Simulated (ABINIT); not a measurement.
A calculation with ABINIT 10.8.3 (patched build) of Bi2O3 (ASE script, structure from a POSCAR):

File run.py:

```python
import json, os
import numpy as np
from ase.units import GPa
from ase.calculators.abinit import Abinit, AbinitProfile
from ase.io import read

atoms = read('POSCAR')

profile = AbinitProfile(command='abinit', pp_paths=[os.path.abspath('pseudos')])
params = dict(
    pps='pawxml', xc='PBE',
    ecut=625.8619,
    pawecutdg=1224.5124,
    kptopt=1,
    ngkpt=[8, 8, 5],
    nshiftk=1,
    shiftk=[0.0, 0.0, 0.0],
    ixc=11,
    nband=29,
    occopt=3,
    tsmear=0.05,
    nstep=100,
    tolvrs=1e-09,
    prtwf=0,
    prtden=0,
)

atoms.calc = Abinit(profile=profile, directory='run', **params)
energy = atoms.get_potential_energy()
forces = atoms.get_forces()
stress = atoms.get_stress()
print(f'energy {energy:.6f} eV')
print('forces (eV/A)')
print(np.round(forces, 5))
print('stress (GPa, Voigt, tension positive)', np.round(stress / GPa, 4))
json.dump(dict(energy=energy, forces=forces.tolist(), stress=stress.tolist(), cell=atoms.cell.tolist(), frac=atoms.get_scaled_positions(wrap=False).tolist()), open('results.json', 'w'))
```

File POSCAR:

```
Bi2O3
1.0
    3.8535231672      0.0000000000      0.0000000000
   -1.9267615836      3.3372489569      0.0000000000
    0.0000000000      0.0000000000      5.9272598622
Bi O
2 3
Direct
    0.3333333333      0.6666666667      0.2435176500
    0.6666666667      0.3333333333      0.7564823500
    0.0000000000      0.0000000000      0.0000000000
    0.3333333333      0.6666666667      0.6315187100
    0.6666666667      0.3333333333      0.3684812900
```

Potentials or basis: JTH PAW PBE v2.0.

Run with:

```console
$ python run.py
```

Measurements of this composition are mostly on another form, of space group No. 14.

Write the same calculation in another form: native input, structure from a POSCAR.

As run:

run.abi

```
# Pseudopotentials
pp_dirpath "./"
pseudos "Bi.GGA_PBE-JTH.xml, O.GGA_PBE-JTH.xml"

# Structure
structure "poscar:POSCAR"
natom 5

# Plane-wave basis
ecut 23.0
pawecutdg 45.0

# k points
kptopt 1
ngkpt 8 8 5
nshiftk 1
shiftk 0.0 0.0 0.0

# Exchange and correlation
ixc 11

# Bands and occupations
nband 29
occopt 3
tsmear 0.05 eV

# SCF cycle
nstep 100
tolvrs 1.0e-9

# Output
iomode 3
prtwf 0
prtden 0
prteig 0
prtebands 0
enunit 2
```

POSCAR

```
Bi2O3
1.0
    3.8535231672      0.0000000000      0.0000000000
   -1.9267615836      3.3372489569      0.0000000000
    0.0000000000      0.0000000000      5.9272598622
Bi O
2 3
Direct
    0.3333333333      0.6666666667      0.2435176500  Bi
    0.6666666667      0.3333333333      0.7564823500  Bi
    0.0000000000      0.0000000000      0.0000000000  O
    0.3333333333      0.6666666667      0.6315187100  O
    0.6666666667      0.3333333333      0.3684812900  O
```

Potentials or basis: JTH PAW PBE v2.0.

Command:

```sh
$ abinit run.abi > log 2>&1
```

Both were run:

|  | ASE script, structure from a POSCAR | native input, structure from a POSCAR |
| --- | --- | --- |
| Pressure | 4.2 GPa | 4.2 GPa |
| Largest force | 0.162 eV/Å | 0.162 eV/Å |
| Band gap on the k mesh | 1.32 eV, indirect (least direct gap 1.74 eV) | 1.32 eV, indirect (least direct gap 1.74 eV) |
| Valence electrons inside the program's atomic spheres | Bi 12.01; O 4.47, 4.53 | Bi 12.01; O 4.47, 4.53 |

Keys that steer only the numerical path or the files written may differ.

Caveat: spin-orbit coupling is left out, which as a rule narrows the gap of such compounds by several tenths of an eV; an odd mesh through Γ misses points on the zone boundary, where band edges often lie.

Two timed runs behind this (PBE single point; inputs of 5 atoms) took 3.6 min of wall time each, on one thread of Arm Neoverse V1. The hosts were shared, so the times are rough.
